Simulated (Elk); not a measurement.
**Si: near-edge spectrum at the Si L2,3 edge**

```
CELL_PARAMETERS angstrom
-2.37137 2.37137 1.32927
2.37137 -2.37137 1.32927
2.37137 2.37137 -1.32927
ATOMIC_POSITIONS crystal
Si 0.25000 0.75000 0.50000
Si 0.50000 0.50000 0.00000
```

Atom numbers follow the list: Si1, Si2.

The cell is the one relaxed in the Materials Project (mp-92), not relaxed further here; entries there can be hypothetical.

These are results of Elk 11.2.3 with local patches, DFT, PBE, all-electron APW+lo, Dirac cores, scalar-relativistic bands with second-variational spin-orbit coupling, not measurements.

Sampling and basis: a Γ-centred 14×14×14 k mesh, Fermi–Dirac smearing of 0.272 eV, R·Kmax = 8 on the mean sphere radius, lmax = 10, no spin polarisation; Elk's stock basis has no local orbital for empty d or f shells, so empty levels can lie too high; no run of a second program bears this one out, and levels, gaps and moments can depend on Elk's basis and start; second-variational spin–orbit splittings of p shells run somewhat low.

The Si 2p shell is put among the bands by a local orbital, and Im ε is summed over dipole transitions between independent particles: no core hole and no many-body shifts, Lorentzian width 0.27 eV, then smoothed by a Gaussian of σ = 0.45 eV. The mean is that of the xx, yy and zz components. Energies count from the threshold (the core level to the lowest empty state), 90 eV on the Kohn–Sham scale; measured edges lie higher. Transitions from the deeper spin–orbit partner start 0.7 eV higher, and overlap the range shown. Heights depend on the basis, and the smearing of the occupations adds weight just under the threshold. Peak positions grow less certain, by 1 to 2 eV, past some 12 eV over an onset, and fine ripples come from the finite k mesh.

Intensity scaled to 100 at the maximum of the mean:

```tsv
E − threshold (eV)	mean	E ∥ x	E ∥ y	E ∥ z
-1.4	6	6	6	6
-0.7	12	12	12	13
0.0	27	27	27	28
0.7	46	45	45	49
1.4	66	64	64	71
2.1	84	82	82	89
2.8	94	91	91	99
3.5	97	95	95	101
4.2	97	95	95	101
4.9	94	92	92	97
5.6	91	90	90	94
6.3	88	87	87	89
6.9	82	82	82	82
7.6	78	78	78	76
8.3	73	73	73	71
9.0	67	67	67	66
9.7	67	67	67	68
10.4	74	72	72	77
11.1	83	80	80	88
11.8	95	91	91	102
12.5	100	96	96	107
13.2	96	92	92	102
13.9	92	90	90	97
14.6	91	89	89	93
15.3	86	84	84	89
16.0	84	82	82	87
16.7	80	79	79	82
17.4	75	74	74	76
```

(1) List the distinct peaks of the mean spectrum (prominence of 5 units or more within this range), on the full energy grid.

Results:

(1) 3.8 eV (98), 12.5 eV (100).

Run time: the Elk run behind this (2 atoms in its input) took 11 min of wall time on one thread (processor not recorded).
